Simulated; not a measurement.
# Two states of K2NiO2

```
K Ni O
1.0
    -3.97432    3.97432   12.90830
     1.98716   -1.98716    6.45415
     1.98716    1.98716   -6.45415
K Ni O
4 2 4
Cartesian
  0.0000 0.0000 8.4859
  -1.9872 1.9872 14.9401
  0.0000 0.0000 4.4224
  -1.9872 1.9872 10.8765
  0.0000 0.0000 0.0000
  -1.9872 1.9872 6.4542
  0.0000 0.0000 11.2122
  -1.9872 1.9872 17.6663
  0.0000 0.0000 1.6962
  -1.9872 1.9872 8.1503
```

Method: PBE, with U_eff = 5.39 eV on Ni d (all-electron-ortho-atomic projectors); PAW, plane waves to 420 eV, 3×6×6 Γ-centred mesh, fermi-dirac occupations (width 0.0549 eV), atoms fixed.

State A: Ni5 down, Ni6 up (collinear spin). State B: Ni5 up, Ni6 up (collinear spin).

Q: Compare the two self-consistent states.

A: They are level within 1 meV an atom.

| state | free energy (meV/atom) | largest moment in a small sphere (μB) | net moment (μB/cell) | gap on mesh (eV) | pressure (GPa) | largest force (eV/Å) |
| --- | --- | --- | --- | --- | --- | --- |
| A | 0.0 | 1.34 | 0.00 | 2.57 | 1.7 | 0.85 |
| B | 0.7 | 1.34 | 4.00 | 2.39 | 1.7 | 0.85 |

Origin: a database entry at a rescaled volume. Caveats: gaps of Fe, Co and Ni magnets come out low on these datasets; an odd or shifted mesh can miss the band edges, so this level's true gap may be smaller.

Timing: of two timed runs behind this (inputs of 10 atoms), the shorter needed 2.8 min of wall time and the longer 3.3 min, on 2 threads (processor not recorded). The program was a development build.
